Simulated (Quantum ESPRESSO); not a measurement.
**Fe under changes of volume**

One of the cells (12.172 Å³/atom); the others are scaled copies at fixed shape and fractional positions:

```xyz
2
Lattice="2.4154 0.0000 0.0000 1.2013 2.3587 0.0000 0.0073 -0.0002 4.2731" Properties=species:S:1:pos:R:3 pbc="T T T"
Fe    0.6084    0.5412    1.0683
Fe    3.0155    1.8173    3.2048
```

This isn't the form of Fe at room conditions, which is bcc.

| Quantity | Value |
| --- | --- |
| Program | Quantum ESPRESSO 7.5 |
| Functional | PBEsol |
| Potentials or basis | GBRV 1.5 PBEsol |
| Cutoff | 762 eV |
| Density cutoff | 6095 eV |
| k mesh | 12 × 11 × 6 |
| Occupations | fermi-dirac, width 0.05 eV |
| Spin | collinear spin, ferromagnetic start |
| Starting moments | [3.0, 3.0] μB |

```csv
volume (Å³/atom),energy over the lowest point (meV/atom),pressure (GPa),moment (μB per cell)
11.442,0.00,-1.7,4.86
11.685,5.12,-5.1,4.95
11.929,15.20,-7.9,5.05
12.172,29.18,-10.4,5.14
12.415,46.75,-12.7,5.22
12.659,67.77,-14.8,5.29
12.902,?,?,?
```

What does the run at 12.902 Å³/atom give?

Energy over the lowest point 91.78 meV/atom; pressure -16.6 GPa; moment 5.37 μB per cell.

Worked out: A Birch-Murnaghan fit of order 3 (a polynomial in V^(-2/3)) to the other rows has its minimum at 11.32 Å³/atom, just outside them, with B0 = V·E''(V) = 173 GPa and B' = 4.9 at fixed shape and positions, which overstates the stiffness. It gives 91.41 meV/atom at 12.902 Å³/atom, against the run's 91.78, and -dE/dV = -16.5 GPa, against -16.6. A parabola through the other rows of the moment, of slope 0.265 μB per Å³/atom there, extrapolates to 5.36 μB, against the run's 5.37.

Energies are extrapolated to zero smearing.

Run times: 7 timed runs behind this (PBEsol single point; inputs of 2 atoms) needed 2.4 to 3.8 min of wall time each (median 3.6 min), on 2 MPI ranks of Intel Xeon Platinum 8488C (Sapphire Rapids). Launch command: `OMP_NUM_THREADS=1 mpirun -n 2 pw.x -nk 2 -in pw.in > pw.out`. The hosts were shared with other jobs, which can slow a run.
